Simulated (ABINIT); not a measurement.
# LiHF2 (C2/m) in ABINIT: single point with PBEsol

Aim: the single point of LiHF2 with PBEsol.

Program: ABINIT 10.8.3 (patched build). These are calculated values, not measurements. Logs are shortened: lines on timing, memory, paths and dates and some standing lists are left out, and cuts for length are marked. The log counts tension as positive stress, the text compression.

## 1. Starting point

The structure is monoclinic, space group C2/m (No. 12). Conventional cell: a = 5.095 Å, b = 3.070 Å, c = 4.903 Å, α = 90.00°, β = 121.02°, γ = 90.00°. F (site symmetry m) has 1 H at 1.14 Å as nearest neighbours. Li (site symmetry 2/m) is surrounded by 6 F at 2.00 to 2.04 Å. H (site symmetry 2/m) is surrounded by 2 F at 1.14 Å.

The cell comes from a database or a generator and needn't be the stable form of this composition.

## 2. Single point, PBEsol

Contents of run.abi:

```
pp_dirpath "./"
pseudos "F.upf, Li.upf, H.upf"

acell 3*1.0 Angstrom
rprim
     2.5474960000    -1.5348990000     0.0000000000
     2.5474960000     1.5348990000     0.0000000000
    -2.5269440000     0.0000000000     4.2015200000
ntypat 3
znucl 9 3 1
natom 4
typat 1 1 2 3
xred
     0.7901970000     0.7901970000     0.2492980000
     0.2098030000     0.2098030000     0.7507020000
     0.0000000000     0.0000000000     0.0000000000
     0.0000000000     0.0000000000     0.5000000000
chkprim 0
chksymtnons 0
tolsym 1.0e-6

ecut 36.0

kptopt 1
ngkpt 8 8 4
nshiftk 1
shiftk 0.0 0.0 0.0

ixc -116133

nband 13
occopt 3
tsmear 0.05 eV

nstep 100
tolvrs 1.0e-10

iomode 3
prtwf 0
prtden 0
prteig 0
prtebands 0
enunit 1
```

Potentials or basis: PseudoDojo NC SR PBEsol v0.4.1 standard.

The run is started by

```
> abinit run.abi > log 2>&1
```

run.abo:

```text
.Version 10.8.3 of ABINIT
 Symmetries : space group C2/m (# 12); Bravais mC (1-face-center monocl.)
================================================================================
 Values of the parameters that define the memory need of the present run
     intxc =       0    ionmov =       0      iscf =       7    lmnmax =       5
     lnmax =       5     mgfft =      54  mpssoang =       3    mqgrid =    3001
     natom =       4  nloc_mem =       1    nspden =       1   nspinor =       1
    nsppol =       1      nsym =       4    n1xccc =    2501    ntypat =       3
    occopt =       3   xclevel =       2
       mpw =        2306          nfft =       55296          nkpt =          78
================================================================================
================================================================================

--------------------------------------------------------------------------------
------------- Echo of variables that govern the present computation ------------
--------------------------------------------------------------------------------
 -outvars: echo values of preprocessed input variables --------
            acell      1.8897261259E+00  1.8897261259E+00  1.8897261259E+00 Bohr
              amu      1.89984032E+01  6.94100000E+00  1.00794000E+00
          chkprim           0
      chksymtnons           0
             ecut      3.60000000E+01 Hartree
           enunit           1
                       outvar_i_n : Printing only first  50 k-points.
              ixc     -116133
                       outvar_i_n : Printing only first  50 k-points.
         kptrlatt        8    0    0      0    8    0      0    0    4
          kptrlen      3.70603894E+01
            natom           4
            nband          13
            ngfft          32      32      54
             nkpt          78
            nstep         100
             nsym           4
           ntypat           3
                       prtocc : prtvol=0, do not print more k-points.
           occopt           3
           prtden           0
        prtebands           0
           prteig           0
            prtwf           0
            rprim      2.5474960000E+00 -1.5348990000E+00  0.0000000000E+00
                       2.5474960000E+00  1.5348990000E+00  0.0000000000E+00
                      -2.5269440000E+00  0.0000000000E+00  4.2015200000E+00
          spgroup          12
           tolsym      1.00000000E-06
           tolvrs      1.00000000E-10
           tsmear      1.83746611E-03 Hartree
            typat      1  1  2  3
                       outvars : Printing only first  50 k-points.
           xangst      3.3960853081E+00  4.3653948771E-17  1.0474305330E+00
                      -8.2803730811E-01 -7.0107486960E-17  3.1540894670E+00
                       0.0000000000E+00  0.0000000000E+00  0.0000000000E+00
                      -1.2634720000E+00 -1.5704255428E-34  2.1007600000E+00
            xcart      6.4176711326E+00  8.2494007492E-17  1.9793568432E+00
                      -1.5647637344E+00 -1.3248394973E-16  5.9603652693E+00
                       0.0000000000E+00  0.0000000000E+00  0.0000000000E+00
                      -2.3876160478E+00 -2.9676741770E-34  3.9698610563E+00
             xred      7.9019700000E-01  7.9019700000E-01  2.4929800000E-01
                       2.0980300000E-01  2.0980300000E-01  7.5070200000E-01
                       0.0000000000E+00  0.0000000000E+00  0.0000000000E+00
                      -1.8872900297E-18 -1.8872900297E-18  5.0000000000E-01
            znucl        9.00000    3.00000    1.00000

================================================================================

 chkinp: Checking input parameters for consistency.

================================================================================
== DATASET  1 ==================================================================

--- !DatasetInfo
iteration_state: {dtset: 1, }
dimensions: {natom: 4, nkpt: 78, mband: 13, nsppol: 1, nspinor: 1, nspden: 1, mpw: 2306, }
cutoff_energies: {ecut:  36.0, pawecutdg:  -1.0, }
electrons: {nelect:   1.80000000E+01, charge:   0.00000000E+00, occopt:   3.00000000E+00, tsmear:   1.83746611E-03, }
meta: {optdriver: 0, ionmov: 0, optcell: 0, iscf: 7, paral_kgb: 0, }
...

 Real(R)+Recip(G) space primitive vectors, cartesian coordinates (Bohr,Bohr^-1):
 R(1)=  4.8140697 -2.9005387  0.0000000  G(1)=  0.1038622 -0.1723818  0.0624664
 R(2)=  4.8140697  2.9005387  0.0000000  G(2)=  0.1038622  0.1723818  0.0624664
 R(3)= -4.7752321  0.0000000  7.9397221  G(3)=  0.0000000  0.0000000  0.1259490
 Unit cell volume ucvol=  2.2173096E+02 bohr^3
 Angles (23,13,12)=  1.16197186E+02  1.16197186E+02  6.21390048E+01 degrees

 getcut: wavevector=  0.0000  0.0000  0.0000  ngfft=  32  32  54
         ecut(hartree)=     36.000   => boxcut(ratio)=   2.10945

[... 46 lines left out ...]
comment   : Summary of ground state results
lattice_vectors:
- [  4.8140697,  -2.9005387,   0.0000000, ]
- [  4.8140697,   2.9005387,   0.0000000, ]
- [ -4.7752321,   0.0000000,   7.9397221, ]
lattice_lengths: [   5.62036,    5.62036,    9.26510, ]
lattice_angles: [116.197, 116.197,  62.139, ] # degrees, (23, 13, 12)
lattice_volume:   2.2173096E+02
convergence: {deltae:  8.527E-13, res2:  3.227E-12, residm:  4.713E-04, diffor: null, }
etotal    :  -5.70206120E+01
entropy   :   0.00000000E+00
fermie    :   9.44488163E-02
cartesian_stress_tensor: # hartree/bohr^3
- [  6.20066291E-05,   0.00000000E+00,   6.90533225E-05, ]
- [  0.00000000E+00,   1.02358609E-04,   0.00000000E+00, ]
- [  6.90533225E-05,   0.00000000E+00,   7.66154157E-06, ]
pressure_GPa:  -1.6871E+00
xred      :
- [  7.9020E-01,   7.9020E-01,   2.4930E-01,  F]
- [  2.0980E-01,   2.0980E-01,   7.5070E-01,  F]
- [  0.0000E+00,   0.0000E+00,   0.0000E+00, Li]
- [ -1.8873E-18,  -1.8873E-18,   5.0000E-01,  H]
cartesian_forces: # hartree/bohr
- [  1.46331383E-03,   8.87749465E-20,  -9.77506503E-04, ]
- [ -1.46331383E-03,  -8.87749465E-20,   9.77506503E-04, ]
- [ -0.00000000E+00,  -0.00000000E+00,  -0.00000000E+00, ]
- [ -0.00000000E+00,  -0.00000000E+00,  -0.00000000E+00, ]
force_length_stats: {min:   0.00000000E+00, max:   1.75977451E-03, mean:   8.79887256E-04, }
...

 Integrated electronic density in atomic spheres:
 ------------------------------------------------
 Atom  Sphere_radius  Integrated_density
    1        2.00000          7.13882872
    2        2.00000          7.13882872
    3        2.00000          2.29470763
    4        2.00000          4.82136125
================================================================================

 ----iterations are completed or convergence reached----

 Mean square residual over all n,k,spin=   69.654E-08; max=  47.132E-05
 reduced coordinates (array xred) for    4 atoms
       0.790197000000      0.790197000000      0.249298000000
       0.209803000000      0.209803000000      0.750702000000
       0.000000000000      0.000000000000      0.000000000000
      -0.000000000000     -0.000000000000      0.500000000000
 rms dE/dt=  7.2661E-03; max dE/dt=  1.4749E-02; dE/dt below (all hartree)
    1      -0.007044494849     -0.007044494849      0.014748793171
    2       0.007044494849      0.007044494849     -0.014748793171
    3       0.000000000000      0.000000000000      0.000000000000
    4       0.000000000000      0.000000000000      0.000000000000

 cartesian coordinates (angstrom) at end:
    1      3.39608530811200     0.00000000000000     1.04743053296000
    2     -0.82803730811200    -0.00000000000000     3.15408946704000
    3      0.00000000000000     0.00000000000000     0.00000000000000
    4     -1.26347200000000    -0.00000000000000     2.10076000000000

 cartesian forces (hartree/bohr) at end:
    1      0.00146331383195     0.00000000000000    -0.00097750650277
    2     -0.00146331383195    -0.00000000000000     0.00097750650277
    3     -0.00000000000000    -0.00000000000000    -0.00000000000000
    4     -0.00000000000000    -0.00000000000000    -0.00000000000000
 frms,max,avg= 7.1842494E-04 1.4633138E-03   0.000E+00  0.000E+00  0.000E+00 h/b

 cartesian forces (eV/Angstrom) at end:
    1      0.07524662265669     0.00000000000000    -0.05026540537830
    2     -0.07524662265669    -0.00000000000000     0.05026540537830
    3     -0.00000000000000    -0.00000000000000    -0.00000000000000
    4     -0.00000000000000    -0.00000000000000    -0.00000000000000
 frms,max,avg= 3.6942896E-02 7.5246623E-02   0.000E+00  0.000E+00  0.000E+00 e/A
 length scales=  1.889726125908  1.889726125908  1.889726125908 bohr
              =  1.000000000000  1.000000000000  1.000000000000 angstroms
 Fermi (or HOMO) energy (eV) =   2.57008   Average Vxc (eV)=  -9.43484
 Eigenvalues (   eV  ) for nkpt=  78  k points:
 kpt#   1, nband= 13, wtk=  0.00391, kpt=  0.0000  0.0000  0.0000 (reduced coord)
 -42.48936  -23.39441  -21.85220   -8.00824   -2.95495   -2.91927   -2.84139   -2.80933
  -2.72381    5.80746   10.14639   15.01085   16.39441
 prteigrs : prtvol=0 or 1, do not print more k-points.

--- !EnergyTerms
iteration_state     : {dtset: 1, }
comment             : Components of total free energy in Hartree
kinetic             :  3.81129852752063E+01
hartree             :  1.73052789171958E+01
xc                  : -1.28922125117472E+01
Ewald energy        : -3.45370259623522E+01
psp_core            :  1.03593854325274E+00
local_psp           : -5.61734494135820E+01
non_local_psp       : -9.87212688276810E+00
internal            : -5.70206120347947E+01
'-kT*entropy'       :  1.40992966348355E-15
total_energy        : -5.70206120347947E+01
total_energy_eV     : -1.55160989806103E+03
band_energy         : -8.27201923642104E+00
...

 Cartesian components of stress tensor (hartree/bohr^3)
  sigma(1 1)=  6.20066291E-05  sigma(3 2)=  0.00000000E+00
  sigma(2 2)=  1.02358609E-04  sigma(3 1)=  6.90533225E-05
  sigma(3 3)=  7.66154157E-06  sigma(2 1)=  0.00000000E+00

-Cartesian components of stress tensor (GPa)         [Pressure= -1.6871E+00 GPa]
- sigma(1 1)=  1.82429801E+00  sigma(3 2)=  0.00000000E+00
- sigma(2 2)=  3.01149424E+00  sigma(3 1)=  2.03161889E+00
- sigma(3 3)=  2.25410335E-01  sigma(2 1)=  0.00000000E+00

== END DATASET(S) ==============================================================
================================================================================

 -outvars: echo values of variables after computation  --------
            acell      1.8897261259E+00  1.8897261259E+00  1.8897261259E+00 Bohr
           etotal     -5.7020612035E+01
            fcart      1.4633138320E-03  8.8774946537E-20 -9.7750650277E-04
                      -1.4633138320E-03 -8.8774946537E-20  9.7750650277E-04
                      -0.0000000000E+00 -0.0000000000E+00 -0.0000000000E+00
                      -0.0000000000E+00 -0.0000000000E+00 -0.0000000000E+00
            rprim      2.5474960000E+00 -1.5348990000E+00  0.0000000000E+00
                       2.5474960000E+00  1.5348990000E+00  0.0000000000E+00
                      -2.5269440000E+00  0.0000000000E+00  4.2015200000E+00
           strten      6.2006629099E-05  1.0235860877E-04  7.6615415700E-06
                       0.0000000000E+00  6.9053322535E-05  0.0000000000E+00
           xangst      3.3960853081E+00  4.3653948771E-17  1.0474305330E+00
                      -8.2803730811E-01 -7.0107486960E-17  3.1540894670E+00
                       0.0000000000E+00  0.0000000000E+00  0.0000000000E+00
                      -1.2634720000E+00 -1.5704255428E-34  2.1007600000E+00
             xred      7.9019700000E-01  7.9019700000E-01  2.4929800000E-01
                       2.0980300000E-01  2.0980300000E-01  7.5070200000E-01
                       0.0000000000E+00  0.0000000000E+00  0.0000000000E+00
                      -1.8872900297E-18 -1.8872900297E-18  5.0000000000E-01
 Calculation completed.
```

Run time: 79 s. Hardware: 1 thread of Arm Neoverse V1, shared host; peak memory 0.1 GiB.

What came out:

```yaml
Free_energy: -1551.6099 eV
Pressure: -1.7 GPa
Largest_force: 0.090 eV/Å
Band_gap_on_the_k_mesh: 8.41 eV, indirect (least direct gap 8.53 eV)
All_electrons_inside_the_program's_atomic_spheres: F 7.14; Li 2.29; H 4.82
```

Forces in eV/Å, atoms in the order of the input:
```
F    0.075  0.000 -0.050
F   -0.075  0.000  0.050
Li   0.000  0.000  0.000
H    0.000  0.000  0.000
```

Stress tensor (GPa, compression positive):
```
-1.82  0.00 -2.03
 0.00 -3.01  0.00
-2.03  0.00 -0.23
```

Levels at points of the mesh, in eV from the valence-band top:
| k point | band 6 | band 7 | band 8 | band 9 | band 10 | band 11 | band 12 | band 13 |
| --- | --- | --- | --- | --- | --- | --- | --- | --- |
| (0.00, 0.00, 0.00) | -0.32 | -0.24 | -0.21 | -0.13 | 8.41 | 12.75 | 17.61 | 18.99 |
| (0.50, 0.00, 0.00) | -1.46 | -1.13 | -0.92 | -0.14 | 13.43 | 14.29 | 14.84 | 17.03 |
| (0.50, 0.50, 0.00) | -1.24 | -0.72 | -0.63 | -0.07 | 12.98 | 14.07 | 15.20 | 15.65 |
| (0.00, 0.00, 0.50) | -0.53 | -0.42 | -0.11 | 0.00 | 9.59 | 12.28 | 17.04 | 19.19 |
| (0.50, 0.00, 0.50) | -0.99 | -0.61 | -0.39 | -0.32 | 11.57 | 14.20 | 15.98 | 17.32 |
| (0.50, 0.50, 0.50) | -1.54 | -0.72 | -0.71 | -0.66 | 12.15 | 14.70 | 16.29 | 17.42 |

Caveat: the cutoff is short for stress, so the pressure is rough.
